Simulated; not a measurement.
Input and command of a calculation (plane waves; scalar-relativistic PAW potentials unless the input names others):

```yaml
crystal:
  lattice:
    - [0.0, 1.92351696, 1.92351696]
    - [1.92351696, 0.0, 1.92351696]
    - [1.92351696, 1.92351696, 0.0]
  atoms:
    - { symbol: Be, position: [0.25, 0.25, 0.25] }
    - { symbol: Be, position: [0.75, 0.75, 0.75] }
    - { symbol: B, position: [0.0, 0.0, 0.0] }
basis:
  ecutwfc: 420
kpoints:
  mp_grid: { grid: [16, 16, 16] }
hamiltonian:
  xc: pbe
scf:
  occupations: { method: gaussian, width: 0.1 }
  max_iter: 100
output:
  forces: true
  eigenvalues: true
  stress: true
```

```bash
dft run input.yaml --threads 1 --pin off --max-ram 1331MiB --backend cpu --events-out ev --progress --plain --runs-dir out
```

Abridged log:
```
Pseudopotentials: kind: paw
Pseudopotential: Be, paw, valence charge 2, recommended cutoff 420 eV (normal)
Pseudopotential: B, paw, valence charge 3, recommended cutoff 420 eV (normal)
Functional definition: PBE
Crystal: 3 atoms, lattice volume = 14.234 Å³
Basis set: ecut = 420 eV, 283 PW (Γ), exchange–correlation on 40×40×40 points (8 copies of the dense FFT grid, shifted against one another)
Bands: 8, of which v1, the nominal top of the filled ones, is band 4 counted from 1 (3 counted from 0)
Symmetry: 48 space group operations
Space group: Fm-3m (ITA 225), of the structure as read, at distance tolerance 2.4e-5 Å
k-points: 145 of 4096
Initial density: superposition of atomic densities (neutral atoms: chi_scale 0, normalization atom), corrected by the library's trained network
Initial wavefunctions: pseudopotential atomic-orbital guess
Functional: x = pbe(κ = 0.804, μ = 0.21951497), c = pbe(β = 0.06672455)
SCF iter   1: F=—  HF=-337.660971 eV  |F-HF|=—  |Δ(HF+E_count)|=         —  Δρ=8.84e-3  dr2=1.01e-2  ethr=1.77e-3  ⟨swp⟩=5.1  Hψ=9072  notcnv=0
SCF iter   2: F=—  HF=-337.659471 eV  |F-HF|=—  |Δ(HF+E_count)|=   1.50e-3  Δρ=2.22e-3  dr2=4.61e-4  ethr=1.44e-4  ⟨swp⟩=1.0  Hψ=2321  notcnv=0
SCF iter   3: F=—  HF=-337.659712 eV  |F-HF|=—  |Δ(HF+E_count)|=   2.41e-4  Δρ=4.82e-4  dr2=8.89e-6  ethr=6.58e-6  ⟨swp⟩=2.5  Hψ=1602  notcnv=0
SCF iter   4: F=—  HF=-337.659774 eV  |F-HF|=—  |Δ(HF+E_count)|=   6.17e-5  Δρ=1.69e-5  dr2=1.38e-8  ethr=1.27e-7  ⟨swp⟩=2.6  Hψ=1553  notcnv=0
SCF iter   5: F=-337.659774 eV  HF=-337.659774 eV  |F-HF|=1.05e-9  |Δ(HF+E_count)|=   3.13e-8  Δρ=2.72e-6  dr2=3.27e-10  ethr=1.97e-10  ⟨swp⟩=2.2  Hψ=1513  notcnv=0
SCF iter   6: F=-337.659774 eV  HF=-337.659774 eV  |F-HF|=3.64e-12  |Δ(HF+E_count)|=   1.15e-9  Δρ=1.78e-7  dr2=1.75e-12  ethr=4.67e-12  ⟨swp⟩=2.2  Hψ=3938  notcnv=0
SCF 1 converged in 6 iterations: F = -337.659774 eV  dr2 = 1.75e-12
SCF converged after 6 iterations
Free energy (F): -337.659774 eV
Harris-Foulkes:  -337.659774 eV  (|F-HF|=3.64e-12)
Internal energy: -337.656550 eV  (E = F + TS)
E sigma→0 (E₀):  -337.658162 eV
Entropy (-TS):   -0.003224 eV (-1.075 meV/atom)
Fermi energy:    12.602697 eV
--- Forces (eV/Å), atoms counted from 1 ---
  atom   1  Be     0.00000000     0.00000000     0.00000000
  atom   2  Be     0.00000000     0.00000000     0.00000000
  atom   3  B      0.00000000     0.00000000     0.00000000
--- Stress (GPa, compression-positive) ---
      178.401715       0.000000       0.000000
        0.000000     178.401715       0.000000
        0.000000       0.000000     178.401715
  P = ⅓ Tr σ = 178.4017 GPa (1784.017 kbar)
```

Question: The run was meant for a cell not far from equilibrium. What is wrong with this input?

Answer: The fault is a lattice far too small (lattice vectors times 0.800). Setting it back cures it. The run converged all the same, with an energy at zero smearing 1.1 eV/atom above the reference's, pressure 178.40 GPa, largest force 0.000 eV/Å, no gap on the mesh, so convergence alone doesn't show that an input is right. A reference run of the cell with lattice vectors 0.0000 2.4044 2.4044; 2.4044 0.0000 2.4044; 2.4044 2.4044 0.0000 Å and the atoms in their places converged with pressure -17.23 GPa, largest force 0.000 eV/Å, no gap on the mesh.

Time and hardware: of two timed runs behind this (inputs of 3 atoms), the shorter needed 2.9 s of wall time and the longer 4.8 s, on one thread (processor not recorded). Of these: PBE single point, 4.8 s. The program was a development build.
